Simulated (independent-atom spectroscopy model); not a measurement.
## KSe: photoelectron survey

Material: KSe, density 2.809 g/cm³ (from a DFT-relaxed cell). Simulated survey. Each area is atoms × Dirac-Hartree-Slater cross section × dipole angular factor (unpolarised light) × TPP-2M mean free path, with flat transmission and tabulated elemental binding energies, so there are no chemical shifts. The TPP-2M gap parameter is set to 0, which shortens the paths if the solid is an insulator. Listed are full shells bound by more than 14 eV, with kinetic energy above 150 eV and area above 1 % of the strongest (a doublet is listed only if both partners pass the cuts on binding and kinetic energy, and then whole if its stronger partner passes 1 %); Auger lines and the 2s levels of N, O and F are left out, and shallow levels are bands in real solids.

Input settings:

```yaml
task: "xps"
elements: ["K", "Se"]
counts: [1, 1]
density: 2.809   # g/cm^3
photon_energy: 1486.7   # eV
source_analyser_angle: 45   # deg
valence_electrons: 7
tpp_gap_parameter: 0.0   # eV
```

Conditions: photon energy 1486.7 eV, 45° between source and analyser.

```
binding energy (eV)  assignment  relative intensity
               18.3        K 3p                13.8
               34.8        K 3s                 9.6
               54.6    Se 3d5/2                51.7
               55.5    Se 3d3/2                35.4
              160.7    Se 3p3/2               100.0
              166.5    Se 3p1/2                51.9
              229.6       Se 3s                43.3
              294.6     K 2p3/2                83.9
              297.3     K 2p1/2                43.0
              378.6        K 2s                63.2
```
